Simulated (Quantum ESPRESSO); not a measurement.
Wanted: the native input for a Quantum ESPRESSO 7.5 run.

```
Task                       : work function
Functional                 : PBE
Potentials or basis        : PseudoDojo 0.4.1 SR PBE standard
Cutoff                     : 1088 eV
Density cutoff             : 4354 eV
k mesh                     : 8 × 8 × 1
Occupations                : fermi-dirac, width 0.05 eV
Spin                       : no spin polarisation
Boundary across the vacuum : none
Mixing mode                : local-TF
Mixing beta                : 0.3
Most SCF iterations        : 150
SCF threshold              : 6e-09 Ry
```

HfTe2, a slab with vacuum:

```
CELL_PARAMETERS angstrom
3.99240 0.00000 0.00000
-1.99620 3.45752 0.00000
0.00000 0.00000 25.51058
ATOMIC_POSITIONS crystal
Te 0.66667 0.33333 0.29400
Hf 0.00000 0.00000 0.36217
Te 0.33333 0.66667 0.43034
Te 0.66667 0.33333 0.56966
Hf 0.00000 0.00000 0.63783
Te 0.33333 0.66667 0.70600
```

One way to write it, as run:

pw.in

```
&CONTROL
  calculation = 'scf'
  prefix = 'pwscf'
  outdir = './tmp'
  pseudo_dir = './pseudo'
  tprnfor = .true.
  disk_io = 'low'
/
&SYSTEM
  ibrav = 0
  celldm(1) = 8
  nat = 6
  ntyp = 2
  ecutwfc = 80
  nbnd = 57
  occupations = 'smearing'
  smearing = 'fd'
  degauss = 0.00367493
/
&ELECTRONS
  conv_thr = 6d-09
  electron_maxstep = 150
  mixing_beta = 0.3
  mixing_mode = 'local-TF'
/
ATOMIC_SPECIES
Te   127.6000 Te.upf
Hf   178.4900 Hf.upf
CELL_PARAMETERS alat
  0.9430678584715  -0.0000000000000   0.0000000000000
 -0.4715339292226   0.8167207229349   0.0000000000000
  0.0000000000000   0.0000000000000   6.0260008185409
ATOMIC_POSITIONS crystal
Te     0.6666666700    0.3333333400    0.2939956856
Hf     0.0000000000    0.0000000000    0.3621677136
Te     0.3333333300    0.6666666600    0.4303397416
Te     0.6666666700    0.3333333400    0.5696602584
Hf     0.0000000000    0.0000000000    0.6378322864
Te     0.3333333300    0.6666666600    0.7060043144
K_POINTS automatic
8 8 1 0 0 0
```

pp_density.in

```
&INPUTPP
  prefix = 'pwscf'
  outdir = './tmp'
  filplot = 'density.dat'
  plot_num = 0
/
&PLOT
  nfile = 1
  filepp(1) = 'density.dat'
  iflag = 3
  output_format = 6
  fileout = 'density.cube'
/
```

pp_potential.in

```
&INPUTPP
  prefix = 'pwscf'
  outdir = './tmp'
  filplot = 'potential.dat'
  plot_num = 11
/
&PLOT
  nfile = 1
  filepp(1) = 'potential.dat'
  iflag = 3
  output_format = 6
  fileout = 'potential.cube'
/
```

pp_elf.in

```
&INPUTPP
  prefix = 'pwscf'
  outdir = './tmp'
  filplot = 'elf.dat'
  plot_num = 8
/
&PLOT
  nfile = 1
  filepp(1) = 'elf.dat'
  iflag = 3
  output_format = 6
  fileout = 'elf.cube'
/
```

Potentials or basis: PseudoDojo 0.4.1 SR PBE standard.

Run with:

```console
$ OMP_NUM_THREADS=1 mpirun -n 2 pw.x -nk 2 -in pw.in > pw.out
$ OMP_NUM_THREADS=1 mpirun -n 1 pp.x -in pp_density.in > pp_density.out
$ OMP_NUM_THREADS=1 mpirun -n 1 pp.x -in pp_potential.in > pp_potential.out
$ OMP_NUM_THREADS=1 mpirun -n 1 pp.x -in pp_elf.in > pp_elf.out
```

It gave:

```json
{
  "Largest force": "0.245 eV/Å",
  "Band gap on the k mesh": "none (metal or under the smearing width)",
  "Work function of the upper face": "4.78 eV",
  "Work function of the lower face": "4.78 eV"
}
```

Wall time 3.9 min on 2 MPI ranks on Arm Neoverse V2, on a shared host, peak memory 1.1 GiB a rank.
